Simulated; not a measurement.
SiC (P6_3mc): volume and gaps against pressure

```
Si C
1.0
     3.07534    0.00000    0.00000
    -1.53767    2.66332    0.00000
     0.00000    0.00000    5.04822
Si C
2 2
Direct
  0.33333 0.66667 0.00460
  0.66667 0.33333 0.50460
  0.33333 0.66667 0.38040
  0.66667 0.33333 0.88040
```

This is the zero-pressure cell under r²SCAN. Cell and atoms are relaxed by PAW (default files of the program, cutoff 500 eV, stress met within about 0.05 GPa) at each pressure, in this structure whether or not another phase would take over; P is the pressure reached, less that of this cell. Levels come from r²SCAN, PAW on the program's default frozen-core files (fitted under PBE), scalar-relativistic; k mesh 8×8×6, fixed occupations, cutoff 500 eV. Conduction levels are in eV over the valence top (at Γ), at fixed fractional wave vectors («min» is a refined band extremum of the unstrained crystal off the named points). Zone-centre phonons come from finite displacements by PAW, without the LO-TO term.

| P (GPa) | V/V₀ | c/a | K ⊥ z | M ⊥ z | min (oblique) | L (oblique) | E2 (cm⁻¹) | B1 (cm⁻¹) |
| --- | --- | --- | --- | --- | --- | --- | --- | --- |
| -1.99 | 1.0089 | 1.6418 | 2.664 | 3.203 | 3.382 | 3.689 | 270.7 | 837.8 |
| 0.00 | 1.0000 | 1.6415 | 2.652 | 3.221 | 3.402 | 3.712 | 270.6 | 846.4 |
| 2.01 | 0.9914 | 1.6413 | 2.639 | 3.238 | 3.422 | 3.734 | 270.5 | 854.8 |
| 4.00 | 0.9832 | 1.6412 | 2.627 | 3.254 | 3.441 | 3.755 | 270.4 | 862.9 |
| 7.01 | 0.9714 | 1.6410 | 2.609 | 3.279 | 3.468 | 3.785 | 270.1 | 874.9 |
| 10.01 | ? | ? | ? | ? | ? | ? | ? | ? |
| 15.00 | 0.9429 | 1.6405 | 2.564 | 3.339 | 3.533 | 3.857 | 269.2 | 905.3 |

Task: Fit the third-order Birch-Murnaghan equation to the rows shown.

Result: With f = [(V₀/V)^(2/3) − 1]/2, the normalised pressure F = P/[3f(1 + 2f)^(5/2)] is 228.0 GPa at f = -0.0029, 227.7 GPa at f = 0.0029, 227.6 GPa at f = 0.0057, 227.4 GPa at f = 0.0098, 226.9 GPa at f = 0.0200. The line F = B₀[1 + (3/2)(B′ − 4)f] gives B₀ = 227.9 GPa and B′ = 3.9.

Task: What are the volume deformation potentials and pressure coefficients of these levels at zero pressure?

Result: 

| level | dE/dlnV (eV) | dE/dP = −(dE/dlnV)/B₀ (meV/GPa) | mean slope up to 2.0 GPa (meV/GPa) |
| --- | --- | --- | --- |
| K ⊥ z | 1.42 | -6.2 | -6.1 |
| M ⊥ z | -1.95 | 8.5 | 8.5 |
| min (oblique) | -2.33 | 10.2 | 10.0 |
| L (oblique) | -2.56 | 11.2 | 11.0 |

dE/dlnV is the slope of a cubic fit in ln V at V₀. The last column is read from two rows and shows how the slope bends with pressure.

Task: What mode Grüneisen parameters follow?

Result: γ = −d ln ω/d ln V at V₀ from a quadratic fit in ln V: E2 -0.03, B1 1.14.

Task: What belongs in the row at 10.01 GPa?

Result: The fits give V/V₀ = 0.9602 and K ⊥ z = 2.591 eV. Computed: V/V₀ = 0.9602, c/a = 1.6409, K ⊥ z = 2.592, M ⊥ z = 3.302, min (oblique) = 3.493, L (oblique) = 3.813, E2 (cm⁻¹) = 269.8, B1 (cm⁻¹) = 886.5.

Known limits: no other phase was computed; many crystals of this kind change structure within this range, and rows or crossings beyond such a change describe a metastable lattice; frozen-core PAW files fitted under PBE, their cores solved anew for the functional of the run; semilocal gaps are low, and the spacing of valleys can be off by tenths of an eV; levels are read at fixed fractional k, so an edge that moves off these points is missed.

Cost: 20 timed runs behind this took 7.1 to 54 s of wall time each (median 19 s), on one thread of Arm Neoverse V1 or Arm Neoverse V2. Of these: r2SCAN relaxation (7 runs, 4 atoms), 18 to 42 s each; r2SCAN phonon run (7 runs), 52 to 54 s each. Launch command: `dft run input.yaml --threads 1 --pin off --max-ram 3072MiB --backend cpu --events-out ev --progress --plain --runs-dir out`. This isn't a like-for-like benchmark. The hosts were shared, and the program was a development build.
